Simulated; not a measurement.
# BaWO4: pressure against volume

BaWO4, I4_1/a, a = 5.703 Å, c = 12.809 Å. The structure is a Materials Project entry; whether it is the stable form wasn't checked. The program: PBE+U, PAW, 420 eV, Γ-centred 6×6×6 mesh on 12 atoms, Gaussian smearing 0.02 eV; U_eff W 6.20 eV; no spin polarisation. Shape and atoms are relaxed at each volume; pressure is positive in compression.

| V (Å³/atom) | P (GPa) |
| --- | --- |
| 15.273 | ? |
| 15.794 | 6.50 |
| 16.315 | 3.97 |
| 16.836 | 1.82 |
| 17.356 | 0.01 |
| 17.877 | -1.50 |
| 18.398 | -2.75 |
| 19.092 | -4.08 |

Question: Take V0 = 17.356 Å³/atom, count pressures from its P0 = 0.01 GPa, fit the third-order Birch–Murnaghan form to the other rows, and predict the missing pressure.

Answer: With the Eulerian strain f = ½[(V0/V)^(2/3) − 1] and y = (P − P0)/[3f(1 + 2f)^(5/2)], the form is the line y = B0 + 1.5 B0 (B0′ − 4) f. Rows (f, y): 0.03245, 57.0; 0.02105, 56.6; 0.01024, 56.0; -0.00976, 54.2; -0.01906, 53.2; -0.03079, 51.9. Means f = 0.0006883, y = 54.817; Σ(Δf)² = 0.003005, ΣΔfΔy = 0.2471; the slope is their ratio. y = 54.76 + 82.25 f GPa, so B0 = 54.8 GPa and B0′ = 4 + 2 × (82.25)/(3 × 54.76) = 5.00. At V = 15.273, f = 0.04449, y = 58.42 and P = 9.66 GPa. The run gave 9.43 GPa, so the fit is 0.23 GPa too high, 1.7 % of the span of the series, against an rms of 0.02 GPa on the fitted rows. The row lies outside the fitted range. The points of y bend away from a line: a fourth-order term fitted to them gives P = 9.48 GPa at this row's volume (the line 9.66, the run 9.43).

Spin–orbit coupling is left out, which can shift energies with elements as heavy as these.

Cost: 8 runs of about 33 core-minutes in all, on Arm Neoverse V1 (shared hosts).